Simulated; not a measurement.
# How much do the gradients of PH₉N₂O₄ depend on the method?

Cell: a Materials Project structure (computed, not necessarily an observed phase), atoms as given.

Space group P2_1/c (No. 14); a = 10.6943, b = 6.6439, c = 7.8455 Å, β = 111.10°.

| site | Wyckoff | site symmetry | x | y | z |
| --- | --- | --- | --- | --- | --- |
| H1 | 4e | 1 | 0.8358 | 0.3001 | 0.1022 |
| H5 | 4e | 1 | 0.4653 | 0.1194 | 0.3409 |
| H9 | 4e | 1 | 0.5883 | 0.9345 | 0.4024 |
| H13 | 4e | 1 | 0.8397 | 0.8700 | 0.3663 |
| H17 | 4e | 1 | 0.8106 | 0.4118 | 0.2816 |
| H21 | 4e | 1 | 0.8824 | 0.5453 | 0.1525 |
| H25 | 4e | 1 | 0.5270 | 0.0324 | 0.1865 |
| H29 | 4e | 1 | 0.6223 | 0.1802 | 0.3612 |
| H33 | 4e | 1 | 0.9675 | 0.3562 | 0.2978 |
| P | 4e | 1 | 0.7581 | 0.9032 | 0.0636 |
| N41 | 4e | 1 | 0.5510 | 0.0654 | 0.3226 |
| N45 | 4e | 1 | 0.8745 | 0.4043 | 0.2071 |
| O49 | 4e | 1 | 0.8715 | 0.7771 | 0.0344 |
| O53 | 4e | 1 | 0.6331 | 0.7737 | 0.0388 |
| O57 | 4e | 1 | 0.7276 | 0.0960 | 0.9462 |
| O61 | 4e | 1 | 0.8183 | 0.9825 | 0.2710 |

One atom of each set is listed.

First run. All values are calculated (DFT, PBE, plane waves and PAW, scalar-relativistic, 420 eV cutoff, Γ-centred 2×3×3 k-points, Fermi–Dirac smearing 0.02 eV), not measured.

| site | V_zz (10²¹ V/m²) | η |
| --- | --- | --- |
| H1 | 2.67 | 0.03 |
| H9 | 2.00 | 0.02 |
| H13 | 2.21 | 0.13 |
| H21 | 2.42 | 0.02 |
| H25 | 3.18 | 0.03 |
| H29 | 2.54 | 0.03 |
| H33 | 2.52 | 0.01 |
| P | 3.02 | 0.29 |
| N41 | 0.87 | 0.90 |
| N45 | 0.46 | 0.20 |
| O49 | 8.33 | 0.25 |
| O53 | 8.60 | 0.13 |
| O57 | 8.68 | 0.12 |
| O61 | 11.21 | 0.83 |

Second run. The same atoms and settings, except that the gradients are read without the response of the frozen cores to their surroundings (frozen_core: stored), which the first run includes.

(1) Given the first result, estimate the second.

Results:

(1) 

```tsv
site	V_zz	η	change of V_zz
H1	2.67	0.03	0.00
H9	2.00	0.02	0.00
H13	2.21	0.13	0.00
H21	2.42	0.02	0.00
H25	3.18	0.03	0.00
H29	2.54	0.03	0.00
H33	2.52	0.01	0.00
P	3.07	0.30	+0.05
N41	0.90	0.90	+0.03
N45	0.48	0.18	+0.02
O49	8.58	0.24	+0.25
O53	8.87	0.13	+0.27
O57	8.95	0.12	+0.27
O61	11.52	0.84	+0.31
```

The largest change of V_zz is on O61, from 11.21 to 11.52. In per cent, |V_zz| changes by 0 on H, +2 on P, +3 on N, +3 on O (all sites that start above 0.5). The table leaves out 2 of the 16 sites, with |V_zz| up to 2.69; their tensors move by 0.01 at most along any direction. The statements above cover all sites.

The lattice is static: at room temperature ammonium may turn and average the couplings of its hydrogen.

Timing: of two timed runs behind this (inputs of 64 atoms), the shorter took 86 s of wall time and the longer 1.8 min, on one thread of AMD EPYC 7R43 (Zen 3). Launch command: `dft run input.yaml --threads 1 --pin off --max-ram 2560MiB --backend cpu --events-out ev --progress --plain --runs-dir out`. The hosts were shared, and the program was a development build.
